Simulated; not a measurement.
# MgZnO2, space group R-3m: a projected density of states

With the program through its Python package.

Notebook, run cell by cell (the value of a cell's last expression is shown):

**Cell 1**
```python
import dft
import matplotlib.pyplot as plt
import numpy as np
```

**Cell 2**
```python
structure = (
    dft.Lattice.of((1.52181399, 0.87861972, 4.94647008), (-1.52181399, 0.87861972, 4.94647008), (0.0, -1.75723944, 4.94647008))
    .atom("Mg", (0.0, 0.0, 0.0))
    .atom("Zn", (0.5, 0.5, 0.5))
    .atom("O", (0.252913, 0.252913, 0.252913))
    .atom("O", (0.747087, 0.747087, 0.747087))
)
```

**Cell 3**
```python
base = (
    structure.calculation()
    .functional("pbesol")
    .basis(320)
    .kpoints(7, center="monkhorst-pack")
    .occupations("fixed")
    .scf(extra_bands=8)
    .density_of_states(projected=True, method="smearing", broadening_width=0.15, energy_step=0.1)
)
res = base.run(threads=1, backend="cpu")
r = res.report
```
Output:
```text
DeckWarning: basis.ecutwfc = 320 eV is below the records' recommended 420 eV, and the density's cutoff is lower with it unless basis.ecutrho_ratio is high enough to keep the records' density cutoff: compare with a run at a higher cutoff
```

**Cell 4**
```python
sorted(key for key in r if key.endswith("_ev"))
```
Output:
```text
['band_edges_ev', 'eigenvalues_ev', 'energy_sigma0_ev', 'entropy_ts_ev', 'fermi_energy_ev',
 'free_energy_ev', 'gap_by_band_count_ev', 'harris_foulkes_ev', 'internal_energy_ev',
 'lagrangian_ev', 'lagrangian_sigma0_ev', 'loop_eigenvalues_ev', 'loop_fermi_energy_ev',
 'occupations_fermi_energy_ev', 'residual_norms_ev']
```

**Cell 5**
```python
[(site.symbol, site.position_frac.round(4).tolist()) for site in res.lattice.sites]
```
Output:
```text
[(<Element.MG: 'Mg'>, [0.0, 0.0, 0.0]), (<Element.ZN: 'Zn'>, [0.5, 0.5, 0.5]),
 (<Element.O: 'O'>, [0.2529, 0.2529, 0.2529]), (<Element.O: 'O'>, [0.7471, 0.7471, 0.7471])]
```

**Cell 6**
```python
dos = res.density_of_states()
energy = np.asarray(dos.energies_ev) - dos.fermi_ev
curves = {}
for site in res.projected_density_of_states().sites:
    for shell in site.shells:
        weight = sum(np.sum(curve.g_bin_mean_per_ev, axis=0) for curve in shell.curves)
        name = f"{site.species} {shell.label}"
        curves[name] = curves.get(name, 0) + weight
```

**Cell 7**
```python
window = (energy > -8) & (energy < 6)
fig, ax = plt.subplots(figsize=(5.5, 3.5))
for name, g in curves.items():
    if g[window].max() > 0.05:
        ax.plot(energy[window], g[window], label=name, lw=1)
        print(f"{name:8s} peak {g[window].max():7.3f} states/eV at {energy[window][g[window].argmax()]:6.2f} eV")
ax.set(xlabel="E - E_F (eV)", ylabel="states/eV")
ax.legend(fontsize=7)
fig.tight_layout()
fig.savefig("pdos.png", dpi=100)
```
Output:
```text
Mg 3S    peak   0.160 states/eV at  -5.36 eV
Zn 4S    peak   0.394 states/eV at   5.94 eV
Zn 3D    peak   7.935 states/eV at  -4.76 eV
O 2S     peak   0.072 states/eV at  -3.76 eV
O 2P     peak   3.527 states/eV at  -0.36 eV
```

What to keep in mind:
- The settings weren't tested for convergence.
- The cutoff lies under the one recommended for these potentials.
- Along an axis with an odd division the mesh misses the point at one half; a gap read on a finite mesh is an upper bound on this functional's gap.
- Semilocal gaps usually lie well under measured ones.
- Under fixed occupations the level called the Fermi level is the highest filled one on the SCF mesh; off the mesh a filled band can lie a little above it.
- Peaks are the largest values inside the energy window taken; deeper bands lie outside it.
- The crystal has a gap of about 2.30 eV on the mesh; any density of states at or just above the Fermi level is the tail of the broadening.
- This cell is a computed structure, which may not be the phase found in nature.
- Gaps and levels are Kohn-Sham values on a finite set of k-points.
- Warnings are shown shortened and without file and line.
- Curves are summed over the cell's atoms. Only shells that the potentials hold have channels, so projections don't add up to the total, least of all where a shell is missing (p of most metals); heights and places of peaks move with the mesh.
- The density of states is complete only as far up as bands were computed.
- Finished in 2.7 s on 1 thread of Arm Neoverse V2, on a shared host, peak memory 0.39 GiB.

(Lines on the test bed's own set-up are left out of the output.)
